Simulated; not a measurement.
**How stiff is this cell of TaNO?**

Cell: a COD entry, ions relaxed with PBE at fixed cell.

```
CELL_PARAMETERS angstrom
4.99000 0.00000 0.00000
0.00000 5.05000 0.00000
-0.88509 0.00000 5.12412
ATOMIC_POSITIONS crystal
Ta 0.29376 0.04564 0.21586
Ta 0.70624 0.54564 0.28414
Ta 0.70624 0.95436 0.78414
Ta 0.29376 0.45436 0.71586
N 0.44283 0.75590 0.47980
N 0.55717 0.25590 0.02020
N 0.55717 0.24410 0.52020
N 0.44283 0.74410 0.97980
O 0.06209 0.32582 0.34672
O 0.93791 0.82582 0.15328
O 0.93791 0.67418 0.65328
O 0.06209 0.17418 0.84672
```

Atoms are numbered from 1 in the order listed; like atoms form one site, named after its first atom.

All values are calculated (DFT, PBE, plane waves and PAW, scalar-relativistic, 420 eV cutoff, Γ-centred 6×6×6 k-points, Fermi–Dirac smearing 0.02 eV), not measured.

The cell is stretched along z (the third Cartesian axis of the run's cell), x and y held, and the ions relax again each time. Tension counts as positive.

```
strain along z (%)  stress along z (GPa)  stress along x (GPa)  gap on the k-mesh (eV)
                -3                 -17.6                  -7.6                    1.89
                -2                     ?                     ?                       ?
                -1                  -7.9                  -4.1                    1.94
                 0                  -3.0                  -2.5                    1.95
                +1                   1.8                  -0.9                    1.96
                +2                   6.3                   0.7                    1.92
                +3                  10.4                   2.0                    1.87
```

Q: Estimate the row at -2 % from the others.

A: stress along z (GPa): -12.7; stress along x (GPa): -5.8; gap on the k-mesh (eV): 1.92. Worked: parabolas through the other 6 rows give -12.6 and -5.8 GPa at -2 %. Their slopes at zero strain are 470 GPa (the stiffness along z) and 160 GPa (the coupling of z to x). They hold at this cell, where the calculated pressure is 2.7 GPa. The gap doesn't change in one direction over the range: it is largest at +1 % (1.96 eV) and smallest at +3 % (1.87 eV), so no single slope describes it.

PBE gaps are too small, by a third to a half in many semiconductors; their changes with strain are better.

All values belong to this cell and structure model.

Run times: 7 timed runs behind this (inputs of 12 atoms) took 45 to 55 s of wall time each (median 48 s), on 4 threads of Arm Neoverse V1 or Intel Xeon Platinum 8259CL (Skylake/Cascade Lake). Launch command: `dft run input.yaml --threads 4 --pin off --max-ram 8192MiB --backend cpu --events-out ev --progress --plain --runs-dir out`. The hosts were shared, and the program was a development build.
